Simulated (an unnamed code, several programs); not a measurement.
YZnPO (R-3m) from a database of computed structures, relaxed with r2SCAN in the unnamed code (plane waves, PAW): it is trigonal, R-3m (No. 166); conventional cell a = 3.875 Å, c = 30.293 Å, 16.42 Å³ an atom. Around Y lie 4 O at 2.25–2.31 Å and 3 P at 3.00 Å; around Zn lie 4 P at 2.36–2.54 Å; around P lie 4 Zn at 2.36–2.54 Å and 3 Y at 3.00 Å; around O lie 4 Y at 2.25–2.31 Å. The cell was then scaled with its shape and fractional coordinates held, which makes it stiffer than a relaxed compression. Calculated for a static, non-magnetic cell.

| V (Å³/atom) | E (meV/atom) |
| --- | --- |
| 15.431 | 24.47 |
| 15.923 | 5.82 |
| 16.416 | 0.00 |
| 17.401 | 19.68 |

Q: Pass a cubic E = c₀ + c₁u + c₂u² + c₃u³, with u = V − 16.293 Å³, through these points.

A: c₀ = 0.35, c₁ = -5.684, c₂ = 23.688, c₃ = -2.5347 (meV and Å³).

Q: Where is the minimum, and what bulk modulus follows?

A: dE/du = 0 at u = +0.122, so V₀ = 16.42 Å³. B = V₀ d²E/dV² = 16.42 × (2c₂ + 6c₃u) = 16.42 × 45.514 = 747 meV/Å³, and 1 meV/Å³ is 0.16022 GPa: 120 GPa. A third-order Birch-Murnaghan fit to all five points gives 16.42 Å³ and 119 GPa.

Q: Predict the energy and the pressure at the withheld volume, 16.908 Å³.

A: With u = +0.615: E ≈ 5.22 meV and P = −dE/dV ≈ -3.30 GPa. The run gives 5.15 meV and, from its stress, -3.28 GPa.

Run times: 5 of the runs behind this (r2SCAN single point; inputs of 8 atoms) took 15 to 17 s of wall time each (median 15 s), on 2 threads of Arm Neoverse V1. Launch command: `dft run input.yaml --threads 2 --pin off --max-ram 3686MiB --backend cpu --events-out ev --progress --plain --runs-dir out`. The hosts were shared, so the times are rough. The unnamed code was a development build.
